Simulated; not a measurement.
# Se: a listed cell, distorted in several ways

A set of self-consistent runs on Se under random distortions, swapped elements, other functionals, to map its energy surface near the listed cell.

Computed with an electronic-structure code (DFT PBEsol, scalar-relativistic, plane waves, PAW, unless a step's input says otherwise).

1 further run of the same task is left out (set aside as unsound or not needed).

### 1 The system as given

Symmetry: P3_221, No. 154, trigonal system. The conventional cell has a = 4.355 Å, b = 4.355 Å, c = 4.949 Å, α = 90.00°, β = 90.00°, γ = 120.00°. Around Se (site symmetry 2) lie 2 Se at 2.32 Å.

As a file:

```cif
data_structure
_symmetry_space_group_name_H-M 'P 1'
_symmetry_Int_Tables_number 1
_cell_length_a 4.3552
_cell_length_b 4.3552
_cell_length_c 4.9494
_cell_angle_alpha 90.000
_cell_angle_beta 90.000
_cell_angle_gamma 120.000
_cell_volume 81.30
loop_
_atom_site_label
_atom_site_type_symbol
_atom_site_fract_x
_atom_site_fract_y
_atom_site_fract_z
_atom_site_occupancy
Se1 Se 0.21700 0.00000 0.16667 1
Se2 Se 0.00000 0.21700 0.83333 1
Se3 Se 0.78300 0.78300 0.50000 1
```

The structure comes from the Crystallography Open Database.

### 2 Functional and cell changed: PBE

What differs from the listed cell: strain xx, yy, zz, yz, xz, xy = -3.9, -3.9, +2.1, +0.0, +0.0, +0.0 %; atoms moved by 0.03 Å root mean square, at most 0.03 Å.

File input.yaml:

```yaml
crystal:
  lattice:
    - [4.1847954398, 0.0, 0.0]
    - [-2.0923977199, 3.6241391605, 0.0]
    - [0.0, 0.0, 5.052794516]
  atoms:
    - { symbol: Se, position: [0.2238883654, 0.0, 0.1666666667] }
    - { symbol: Se, position: [0.0, 0.2238883654, 0.8333333333] }
    - { symbol: Se, position: [0.7761116346, 0.7761116346, 0.5] }
basis:
  ecutwfc: 420
kpoints:
  mp_grid: { grid: [9, 9, 6] }
hamiltonian:
  xc: pbe
scf:
  occupations: { method: gaussian, width: 0.02 }
output:
  forces: true
  stress: true
  eigenvalues: true
```

What it wrote:

```text
Warning: RAYON_NUM_THREADS=1 ignored (pool sized by the plan → 1); use --threads N
Engine: dft, x86_64-unknown-linux-gnu
Pseudopotentials: kind: paw
Pseudopotential: Se, paw, valence charge 16, recommended cutoff 420 eV (normal), Se.paw
Functional definition: PBE
  parameter kappa = 0.804
  parameter beta = 0.06672455060314922
  exchange = pbe_x(kappa = kappa, mu = beta*pi^2/3)
  correlation = pbe_c(beta = beta)
Crystal: 3 atoms, lattice volume = 76.632 Å³
Basis set: ecut = 420 eV, 1475 PW (Γ), exchange–correlation on 60×60×72 points (8 copies of the dense FFT grid, shifted against one another)
Bands: 29, of which v1, the nominal top of the filled ones, is band 24 counted from 1 (23 counted from 0)
Symmetry: 6 space group operations
Space group: P3221 (ITA 154), of the structure as read, at distance tolerance 4.2e-5 Å
k-points: 62 of 486 (time reversal used)
Non-local potential: Se, projectors of the file, l = 0: 2, l = 1: 2, l = 2: 3, l = 3: 1
PAW form: soft (Blöchl's): semilocal exchange-correlation on the pseudo side does not see the compensation charge
PAW one-centre angular grid: Se, 590 points (default); XC on 64 Gauss nodes
Initial density: superposition of atomic densities (neutral atoms: chi_scale 0, normalization atom), corrected by the library's trained network
Initial wavefunctions: pseudopotential atomic-orbital guess
Functional: x = pbe(κ = 0.804, μ = 0.2195149727645171), c = pbe(β = 0.06672455060314922)
SCF iter   1: F=—  HF=-16407.081355 eV  |F-HF|=—  |Δ(HF+E_count)|=         —  Δρ=1.77e-3  dr2=1.45e-3  ethr=1.77e-3  ⟨swp⟩=6.2  Hψ=7871  notcnv=0
preconditioner: auto → Resta (q_TF=auto, 2.524 Å⁻¹)  ε∞=3.8  [insulator: Δε(μ)=0.648 eV  Ē_g=10.672 eV  σ=0.020 eV  W_gap=1.00  n_scr=22 (ndim 8)  ℏωp=18.0 eV  f_vac=0.067  D(μ)=0.00/eV (n_scr^D=0)  ε∞_Penn≈3.8]
SCF iter   2: F=—  HF=-16407.081613 eV  |F-HF|=—  |Δ(HF+E_count)|=   2.58e-4  Δρ=1.02e-3  dr2=4.68e-4  ethr=3.02e-6  ⟨swp⟩=2.6  Hψ=3912  notcnv=0  defer=62
SCF iter   3: F=—  HF=-16407.082029 eV  |F-HF|=—  |Δ(HF+E_count)|=   4.16e-4  Δρ=2.14e-4  dr2=2.72e-5  ethr=9.75e-7  ⟨swp⟩=2.9  Hψ=3470  notcnv=0
automatic band count: iteration 3 solves 28 bands in place of 29: the levels show a gap, and the empty bands left out lie too high to hold charge; the band table lists the bands solved (type scf.n_extra_bands for more)
SCF iter   4: F=—  HF=-16407.082033 eV  |F-HF|=—  |Δ(HF+E_count)|=   3.99e-6  Δρ=7.15e-5  dr2=2.51e-6  ethr=5.67e-8  ⟨swp⟩=2.0  Hψ=3224  notcnv=0
SCF iter   5: F=—  HF=-16407.082038 eV  |F-HF|=—  |Δ(HF+E_count)|=   4.64e-6  Δρ=1.96e-5  dr2=2.97e-7  ethr=5.24e-9  ⟨swp⟩=2.0  Hψ=3224  notcnv=0
SCF iter   6: F=-16407.082038 eV  HF=-16407.082038 eV  |F-HF|=8.05e-9  |Δ(HF+E_count)|=   7.38e-7  Δρ=5.92e-6  dr2=3.10e-8  ethr=2.08e-10  ⟨swp⟩=5.0  Hψ=6580  notcnv=0
SCF 1 converged in 6 iterations: F = -16407.082038 eV  dr2 = 3.10e-8
SCF converged after 6 iterations
Free energy (F): -16407.082038 eV
Harris-Foulkes:  -16407.082038 eV  (|F-HF|=8.05e-9)
Internal energy: -16407.082038 eV  (E = F + TS)
E sigma→0 (E₀):  -16407.082038 eV
Fermi energy:    8.113214 eV
--- Per-component energies (eV) ---
  E_band       = -1189.251786
  E_kinetic    = 354.303496
  E_local      = -7514.778858  (includes V_loc(G=0)·N_el)
  E_nonlocal   = -1783.383427
  E_hartree    = 3697.531996
  E_xc         = -312.186336
  E_vxc        = -293.824982  (∫ρ·V_xc dr)
  E_paw        = -5735.595437  (= ΣΔE_a)
  E_vpaw       = 653.362364  (= ΣTr[D̂ρ^β])
  E_aug_tail   = -0.001811  (compensation charges beyond the density's cutoff)
  E_ewald      = -5112.971661
  E_smearing   = -0.000000  (= −TS)
  E_closure    = 0.000000  (closes the sum)
  Σ components = -16407.082038   (vs F -16407.082038, Δ=0.00e0)
--- Forces (eV/Å), atoms counted from 1 ---
  atom   1  Se     1.07430033     0.00000000     0.00000000
  atom   2  Se    -0.53715016     0.93037138    -0.00000000
  atom   3  Se    -0.53715016    -0.93037138    -0.00000000
  max |Σ_I F_I| component: 1.11e-16 eV/Å
--- Stress (GPa, compression-positive) ---
        5.408284       0.000000      -0.000000
        0.000000       5.408284      -0.000000
       -0.000000       0.000000       7.426349
  P = ⅓ Tr σ = 6.0810 GPa (60.810 kbar)
--- Band table (eV; the first three rows and the last of 62) ---
  k-point 0: bands = ["-40.5762", "-40.5762", "-40.5337", "-40.5220", "-40.5220", "-40.4703", "-40.3600", "-40.3526", "-40.3526", "-40.3002", "-40.3002", "-40.2965", "-40.2770", "-40.2482", "-40.2482", "-8.4527", "-4.1696", "-4.1696", "3.9540", "3.9540", "4.0336", "5.6978", "5.6978", "7.4049", "9.6481", "9.6481", "10.2448", "14.1016"]
  k-point 1: bands = ["-40.5859", "-40.5646", "-40.5347", "-40.5274", "-40.5146", "-40.4736", "-40.3598", "-40.3550", "-40.3501", "-40.3014", "-40.2990", "-40.2966", "-40.2753", "-40.2526", "-40.2452", "-8.3203", "-5.3540", "-2.9687", "3.4444", "4.1075", "4.2798", "5.7575", "5.8773", "7.2112", "9.3927", "9.4865", "9.9876", "14.4419"]
  k-point 2: bands = ["-40.5923", "-40.5533", "-40.5380", "-40.5308", "-40.5051", "-40.4823", "-40.3593", "-40.3571", "-40.3483", "-40.3024", "-40.2980", "-40.2968", "-40.2706", "-40.2581", "-40.2435", "-7.9266", "-6.4132", "-1.9545", "2.8582", "4.2906", "4.4582", "5.9596", "6.2163", "6.7517", "9.0474", "9.1929", "9.5300", "13.9724"]
  k-point 61: bands = ["-40.5944", "-40.5437", "-40.5437", "-40.5317", "-40.4939", "-40.4939", "-40.3586", "-40.3586", "-40.3474", "-40.3033", "-40.2969", "-40.2969", "-40.2658", "-40.2658", "-40.2407", "-6.7443", "-6.7443", "-2.8984", "1.6609", "2.5446", "2.5446", "6.4069", "7.6833", "7.6833", "8.4360", "10.6368", "10.6368", "14.5410"]
```

Wall time 5.6 s (1 thread of an x86-64 CPU, shared host); peak memory 0.41 GiB.

### 3 Random moves and strain, cell strained

The change: strain xx, yy, zz, yz, xz, xy = +5.1, +1.5, +3.9, -0.2, +0.8, -0.7 %; atoms moved by 0.15 Å root mean square, at most 0.18 Å.

File input.yaml:

```yaml
crystal:
  lattice:
    - [4.576586504, -0.0290925334, 0.0340138752]
    - [-2.313488125, 3.8419416709, -0.0252669334]
    - [0.0386552045, -0.0108392955, 5.1409442205]
  atoms:
    - { symbol: Se, position: [0.1923121402, -0.0180290649, 0.1370209485] }
    - { symbol: Se, position: [0.0105886352, 0.246787727, 0.8398088003] }
    - { symbol: Se, position: [0.7970969285, 0.7712413378, 0.5231702512] }
basis:
  ecutwfc: 420
kpoints:
  mp_grid: { grid: [9, 9, 6] }
hamiltonian:
  xc: pbesol
scf:
  occupations: { method: gaussian, width: 0.02 }
output:
  forces: true
  stress: true
  eigenvalues: true
```

What it wrote:

```text
Warning: RAYON_NUM_THREADS=1 ignored (pool sized by the plan → 1); use --threads N
[... 3 set-up lines as earlier in the session ...]
Functional definition: PBEsol
  exchange = pbesol_x
  correlation = pbesol_c
Crystal: 3 atoms, lattice volume = 90.042 Å³
Basis set: ecut = 420 eV, 1779 PW (Γ), exchange–correlation on 64×60×72 points (8 copies of the dense FFT grid, shifted against one another)
Bands: 29, of which v1, the nominal top of the filled ones, is band 24 counted from 1 (23 counted from 0)
Symmetry: 1 space group operations
Space group: P1 (ITA 1), of the structure as read, at distance tolerance 4.5e-5 Å
k-points: 244 of 486 (time reversal used)
[... 2 set-up lines as earlier in the session ...]
PAW frozen core: Se, regenerated for the run's functional, and the local potential with it (the file was generated under x = pbe(κ = 0.804, μ = 0.2195149727645171), c = pbe(β = 0.06672455060314922))
[... 3 set-up lines as earlier in the session ...]
Functional: x = pbesol(κ = 0.804, μ = 0.12345679012345678), c = pbesol(β = 0.046)
SCF iter   1: F=—  HF=-16272.288527 eV  |F-HF|=—  |Δ(HF+E_count)|=         —  Δρ=2.23e-3  dr2=4.74e-3  ethr=1.77e-3  ⟨swp⟩=6.3  Hψ=30798  notcnv=0
preconditioner: auto → Resta (q_TF=auto, 2.457 Å⁻¹)  ε∞=3.7  [insulator: Δε(μ)=0.472 eV  Ē_g=10.040 eV  σ=0.020 eV  W_gap=1.00  n_scr=22 (ndim 8)  ℏωp=16.6 eV  f_vac=0.140  D(μ)=0.00/eV (n_scr^D=0)  ε∞_Penn≈3.7]
SCF iter   2: F=—  HF=-16272.287966 eV  |F-HF|=—  |Δ(HF+E_count)|=   5.61e-4  Δρ=1.30e-3  dr2=1.58e-3  ethr=9.87e-6  ⟨swp⟩=3.0  Hψ=15790  notcnv=0  defer=244
SCF iter   3: F=—  HF=-16272.288418 eV  |F-HF|=—  |Δ(HF+E_count)|=   4.52e-4  Δρ=2.82e-4  dr2=1.22e-4  ethr=3.30e-6  ⟨swp⟩=2.0  Hψ=9973  notcnv=0
automatic band count: iteration 3 solves 28 bands in place of 29: the levels show a gap, and the empty bands left out lie too high to hold charge; the band table lists the bands solved (type scf.n_extra_bands for more)
SCF iter   4: F=—  HF=-16272.288508 eV  |F-HF|=—  |Δ(HF+E_count)|=   9.07e-5  Δρ=1.25e-4  dr2=2.78e-5  ethr=2.54e-7  ⟨swp⟩=2.0  Hψ=12199  notcnv=0
SCF iter   5: F=—  HF=-16272.288510 eV  |F-HF|=—  |Δ(HF+E_count)|=   1.60e-6  Δρ=6.09e-5  dr2=5.10e-6  ethr=5.79e-8  ⟨swp⟩=2.0  Hψ=12456  notcnv=0
SCF iter   6: F=—  HF=-16272.288514 eV  |F-HF|=—  |Δ(HF+E_count)|=   3.61e-6  Δρ=1.80e-5  dr2=3.42e-7  ethr=1.06e-8  ⟨swp⟩=2.2  Hψ=9217  notcnv=0
SCF iter   7: F=-16272.288514 eV  HF=-16272.288514 eV  |F-HF|=2.68e-8  |Δ(HF+E_count)|=   6.80e-7  Δρ=4.50e-6  dr2=2.51e-8  ethr=2.08e-10  ⟨swp⟩=6.0  Hψ=30846  notcnv=0
SCF 1 converged in 7 iterations: F = -16272.288514 eV  dr2 = 2.51e-8
SCF converged after 7 iterations
Free energy (F): -16272.288514 eV
Harris-Foulkes:  -16272.288514 eV  (|F-HF|=2.68e-8)
Internal energy: -16272.288514 eV  (E = F + TS)
E sigma→0 (E₀):  -16272.288514 eV
Fermi energy:    5.972438 eV
--- Per-component energies (eV) ---
  E_band       = -1285.166823
  E_kinetic    = 348.919281
  E_local      = -8077.212844  (includes V_loc(G=0)·N_el)
  E_nonlocal   = -1773.972820
  E_hartree    = 3928.934104
  E_xc         = -306.445302
  E_vxc        = -289.482143  (∫ρ·V_xc dr)
  E_paw        = -5605.794100  (= ΣΔE_a)
  E_vpaw       = 648.711040  (= ΣTr[D̂ρ^β])
  E_aug_tail   = -0.001780  (compensation charges beyond the density's cutoff)
  E_ewald      = -4789.740405
  E_core_change = 3.025351  (= ΣΔE_core)
  E_smearing   = -0.000000  (= −TS)
  E_closure    = 0.000000  (closes the sum)
  Σ components = -16272.288514   (vs F -16272.288514, Δ=0.00e0)
--- Forces (eV/Å), atoms counted from 1 ---
  atom   1  Se     0.05042320     0.09223675     1.15166380
  atom   2  Se     0.04932425    -0.45851068    -0.31249021
  atom   3  Se    -0.09974858     0.36628115    -0.83917268
  max |Σ_I F_I| component: 7.22e-6 eV/Å
--- Stress (GPa, compression-positive) ---
       -1.792713      -0.014511       2.088158
       -0.014510      -2.838209       0.462529
        2.088158       0.462529      -3.880338
  P = ⅓ Tr σ = -2.8371 GPa (-28.371 kbar)
--- Band table (eV; the first three rows and the last of 244) ---
  k-point 0: bands = ["-42.7892", "-42.7764", "-42.6117", "-42.6086", "-42.5880", "-42.5582", "-42.5182", "-42.5094", "-42.4966", "-42.4285", "-42.3768", "-42.3338", "-42.3188", "-42.2711", "-42.2213", "-9.8254", "-6.2262", "-5.8747", "1.3576", "2.0289", "2.2365", "3.5946", "3.8713", "5.2048", "6.9050", "7.4413", "7.7078", "11.0773"]
  k-point 1: bands = ["-42.7892", "-42.7764", "-42.6117", "-42.6080", "-42.5881", "-42.5581", "-42.5196", "-42.5097", "-42.4953", "-42.4285", "-42.3768", "-42.3338", "-42.3188", "-42.2711", "-42.2213", "-9.7158", "-7.0164", "-5.1242", "1.2888", "1.9563", "2.3320", "3.7130", "3.9815", "5.0327", "6.7311", "7.1542", "7.6719", "11.6093"]
  k-point 2: bands = ["-42.7894", "-42.7764", "-42.6117", "-42.6068", "-42.5883", "-42.5579", "-42.5223", "-42.5101", "-42.4933", "-42.4285", "-42.3768", "-42.3338", "-42.3187", "-42.2711", "-42.2213", "-9.4099", "-7.8601", "-4.4352", "1.0844", "1.9356", "2.5073", "3.9149", "4.1856", "4.7507", "6.4377", "6.6860", "7.5760", "11.8191"]
  k-point 243: bands = ["-42.7892", "-42.7764", "-42.6116", "-42.6079", "-42.5881", "-42.5581", "-42.5194", "-42.5097", "-42.4958", "-42.4285", "-42.3768", "-42.3338", "-42.3187", "-42.2711", "-42.2213", "-9.4171", "-7.0002", "-5.4294", "0.7359", "1.1811", "2.3700", "2.7820", "3.7407", "4.9102", "7.3664", "7.6961", "8.6724", "11.7379"]
```

It took 28 s on 1 thread of an x86-64 CPU, shared host; peak memory 0.72 GiB.

Sizes of the forces (eV/Å): Se1 1.16, Se2 0.56, Se3 0.92.

### 4 One element swapped, cell strained: Se → Te, first probe

What differs from the listed cell: Te takes all sites of Se, and lengths are scaled by 1.090 as a first guess of the size; strain xx, yy, zz, yz, xz, xy = +1.8, +1.8, +1.8, +0.0, +0.0, +0.0 %.

File input.yaml:

```yaml
crystal:
  lattice:
    - [4.8318713074, 0.0, 0.0]
    - [-2.4159356537, 4.1845233, 0.0]
    - [0.0, 0.0, 5.4911994739]
  atoms:
    - { symbol: Te, position: [0.217, 0.0, 0.1666666667] }
    - { symbol: Te, position: [0.0, 0.217, 0.8333333333] }
    - { symbol: Te, position: [0.783, 0.783, 0.5] }
basis:
  ecutwfc: 420
kpoints:
  mp_grid: { grid: [6, 6, 4] }
hamiltonian:
  xc: pbesol
scf:
  occupations: { method: gaussian, width: 0.1 }
output:
  forces: true
  stress: true
  eigenvalues: true
```

What it wrote:

```text
[... 27 lines left out ...]
SCF 1 converged in 6 iterations: F = -20703.632488 eV  dr2 = 6.01e-8
SCF converged after 6 iterations
Free energy (F): -20703.632488 eV
Harris-Foulkes:  -20703.632487 eV  (|F-HF|=2.22e-8)
Internal energy: -20703.632488 eV  (E = F + TS)
E sigma→0 (E₀):  -20703.632488 eV
Fermi energy:    7.898693 eV
--- Per-component energies (eV) ---
  E_band       = -859.345194
  E_kinetic    = 547.142566
  E_local      = -4453.639489  (includes V_loc(G=0)·N_el)
  E_nonlocal   = -922.625478
  E_hartree    = 2712.290558
  E_xc         = -371.651400
  E_vxc        = -314.356055  (∫ρ·V_xc dr)
  E_paw        = -13754.142295  (= ΣΔE_a)
  E_vpaw       = -1140.446825  (= ΣTr[D̂ρ^β])
  E_aug_tail   = -0.000533  (compensation charges beyond the density's cutoff)
  E_ewald      = -4462.130861
  E_core_change = 1.124446  (= ΣΔE_core)
  E_smearing   = -0.000000  (= −TS)
  E_closure    = -0.000000  (closes the sum)
  Σ components = -20703.632488   (vs F -20703.632488, Δ=0.00e0)
--- Forces (eV/Å), atoms counted from 1 ---
  atom   1  Te     2.83333990    -0.00000000     0.00000000
  atom   2  Te    -1.41666995     2.45374433    -0.00000000
  atom   3  Te    -1.41666995    -2.45374433    -0.00000000
  max |Σ_I F_I| component: 4.44e-16 eV/Å
--- Stress (GPa, compression-positive) ---
        5.649438      -0.000000       0.000000
        0.000000       5.649438       0.000000
        0.000000       0.000000      12.063153
  P = ⅓ Tr σ = 7.7873 GPa (77.873 kbar)
--- Band table (eV; the first three rows and the last of 24) ---
  k-point 0: bands = ["-29.9366", "-29.9366", "-29.8070", "-29.7683", "-29.7683", "-29.6046", "-29.6021", "-29.5863", "-29.5863", "-29.5408", "-29.5272", "-29.5272", "-29.5201", "-29.4511", "-29.4511", "-6.8274", "-2.8548", "-2.8548", "3.8368", "3.8368", "3.8764", "5.2678", "5.2678", "6.9317", "9.2319", "9.2319", "9.4376", "12.2366", "12.2925"]
  k-point 1: bands = ["-29.9736", "-29.8849", "-29.8125", "-29.7889", "-29.7399", "-29.6547", "-29.5975", "-29.5873", "-29.5701", "-29.5362", "-29.5277", "-29.5213", "-29.5101", "-29.4614", "-29.4477", "-6.5503", "-4.4563", "-1.2454", "3.1742", "4.0085", "4.0989", "5.4690", "5.6790", "6.4967", "8.7700", "8.7714", "9.0215", "12.5070", "12.9115"]
  k-point 2: bands = ["-29.9869", "-29.8370", "-29.8370", "-29.7965", "-29.7045", "-29.7045", "-29.5960", "-29.5960", "-29.5598", "-29.5434", "-29.5203", "-29.5203", "-29.4823", "-29.4823", "-29.4471", "-5.7377", "-5.7377", "-0.3955", "2.6267", "4.1936", "4.1936", "5.8420", "5.8420", "6.1634", "8.4628", "8.5479", "8.5479", "11.9385", "13.0272"]
  k-point 23: bands = ["-29.9867", "-29.8355", "-29.8355", "-29.7958", "-29.7041", "-29.7041", "-29.5965", "-29.5965", "-29.5598", "-29.5447", "-29.5196", "-29.5196", "-29.4861", "-29.4861", "-29.4427", "-5.3944", "-5.3944", "-1.5211", "1.9017", "2.7697", "2.7697", "6.2679", "7.2450", "7.2450", "8.3121", "10.0318", "10.0318", "12.4387", "13.3413"]
```

Run time: 3.8 s. Hardware: 1 thread of an x86-64 CPU, shared host; peak memory 0.38 GiB.

(Continued in part 2 of 2.)
